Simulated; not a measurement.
# LiPb (Pm-3m)

Theory: DFT PBE, scalar-relativistic, plane waves, PAW.

Settings: cutoff 420 eV, Γ-centred mesh 12×12×12 on the computed 2-atom cell, Gaussian smearing of 0.10 eV; no spin polarisation.

The structure is relaxed at this level of theory with its symmetry kept. Whether it is the stable form of this composition wasn't checked.

It takes space group Pm-3m (No. 221, cubic). Conventional cell: a = 3.575 Å, b = 3.575 Å, c = 3.575 Å, α = 90.00°, β = 90.00°, γ = 90.00°. Li (site symmetry m-3m) has 8 Pb at 3.10 Å as nearest neighbours. Around Pb (site symmetry m-3m) lie 8 Li at 3.10 Å.

```json
{"Volume per atom": "22.85 Å³", "Formation energy from the elements' standard states (uncorrected)": "-0.272 eV/atom", "Kohn–Sham band gap": "none (metal)", "Density of states at the Fermi level": "0.71 states/eV per cell", "Löwdin character within 0.5 eV of the Fermi level": "Pb 6p 81 %, Pb 6s 10 %, unprojected 5 %", "Bulk modulus": "32 GPa", "Its pressure derivative": "4.5", "Bader charges (e)": "Li (1 in the cell) 0.84, Pb (1 in the cell) -0.84"}
```

Spin-orbit coupling is left out, which matters for the bands of heavy elements.

Run times: 11 of the runs behind this took 3.3 to 13 s of wall time each (median 9.6 s), on one thread of AMD EPYC 9R45 (Zen 5), where recorded. Among them: PBE cell relaxation, 8.7 s; PBE single point, 12 s. The times give a sense of scale, and aren't a controlled comparison. Some hosts were shared, so the times are rough. The program was a development build.
